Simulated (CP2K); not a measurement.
Runs of CP2K 2026.2 on ZrSeS. It takes space group P3m1 (No. 156, trigonal). Conventional cell: a = 3.750 Å, b = 3.750 Å, c = 6.235 Å, α = 90.00°, β = 90.00°, γ = 120.00°. Zr (site symmetry 3m) has 3 S at 2.57 Å and 3 Se at 2.70 Å as nearest neighbours. Se (site symmetry 3m) has 3 Zr at 2.70 Å as nearest neighbours. Around S (site symmetry 3m) lie 3 Zr at 2.57 Å. The cell comes from a database or a generator and needn't be the stable form of this composition.

```csv
task,level,potentials or basis,cell,k mesh,smearing,EPS_DEFAULT,NGRIDS,EXTRAPOLATION,optimiser,most steps,gap on the mesh (eV),pressure (GPa),largest force (eV/Å)
relaxation of cell and atoms,LDA,"GTH_POTENTIALS Zr GTH-PADE-q12, Se GTH-PADE-q6, S GTH-PADE-q6; TZVP-MOLOPT-PBE-GTH basis",relaxed,6 × 6 × 4,fermi-dirac 0.05 eV,1.0E-10,4,USE_PREV_P,BFGS,40,0.19,0.0,0.07
band structure,r2SCAN,"POTENTIAL_UZH Zr GTH-SCAN-q12, Se GTH-SCAN-q6, S GTH-SCAN-q6; TZVP-MOLOPT-SCAN-GTH basis",as given,8 × 8 × 5,fermi-dirac 0.1 eV,1.0E-9,5,-,-,-,1.04,0.0,0.05
band structure,SCAN,"POTENTIAL_UZH Zr GTH-SCAN-q12, Se GTH-SCAN-q6, S GTH-SCAN-q6; TZVP-MOLOPT-SCAN-GTH basis",as given,8 × 8 × 5,fermi-dirac 0.05 eV,1.0E-9,5,-,-,-,1.05,(b),0.05
band structure,r2SCAN,"POTENTIAL_UZH Zr GTH-SCAN-q12, Se GTH-SCAN-q6, S GTH-SCAN-q6; TZVP-MOLOPT-SCAN-GTH basis",as given,8 × 8 × 5,fermi-dirac 0.1 eV,1.0E-10,4,-,-,-,1.04,0.0,0.05
band structure,TASK,"POTENTIAL_UZH Zr GTH-SCAN-q12, Se GTH-SCAN-q6, S GTH-SCAN-q6; TZVP-MOLOPT-SCAN-GTH basis",as given,8 × 8 × 5,fermi-dirac 0.05 eV,1.0E-9,5,-,-,-,(a),5.3,0.17
band structure,LDA,"GTH_POTENTIALS Zr GTH-PADE-q12, Se GTH-PADE-q6, S GTH-PADE-q6; TZVP-MOLOPT-PBE-GTH basis",as given,8 × 8 × 5,fermi-dirac 0.0259 eV,1.0E-10,4,-,-,-,0.61,-4.5,0.30
band structure,LDA,"GTH_POTENTIALS Zr GTH-PADE-q12, Se GTH-PADE-q6, S GTH-PADE-q6; TZVP-MOLOPT-PBE-GTH basis",as given,8 × 8 × 5,fermi-dirac 0.05 eV,1.0E-10,5,-,-,-,0.61,-4.5,0.30
```

Alike in all rows: no spin polarisation.

Problem. Fill in the values left out.

Solution. (a) 1.46; (b) -0.3.

Caveats: the basis of atomic orbitals isn't converged, which shifts pressures, moduli and gaps; more than 0.5 GPa of stress was left at the end, so the final cell isn't listed (some runs); the potentials were made for another functional, which shifts forces and pressure (some runs).

A k mesh can miss the band edges, and the runs leave out spin-orbit coupling on Se, Zr.

Not every run made on this cell is shown here.

Wall time of the runs with 3 atoms in the input: LDA band structure (2 runs), 48 to 79 s each on one thread; SCAN band structure, 1.9 min on one thread; TASK band structure, 2.1 min on one thread; r2SCAN band structure (2 runs), 98 s to 4.3 min each on one thread; LDA cell relaxation, 7.4 min on 2 threads. They ran on various Arm Neoverse and Intel Xeon processors. Launch command of the longest: `OMP_NUM_THREADS=2 cp2k.psmp -i zrses_vcrelax.inp -o zrses_vcrelax.out`. This isn't a like-for-like benchmark. The hosts were shared, so the times are rough.
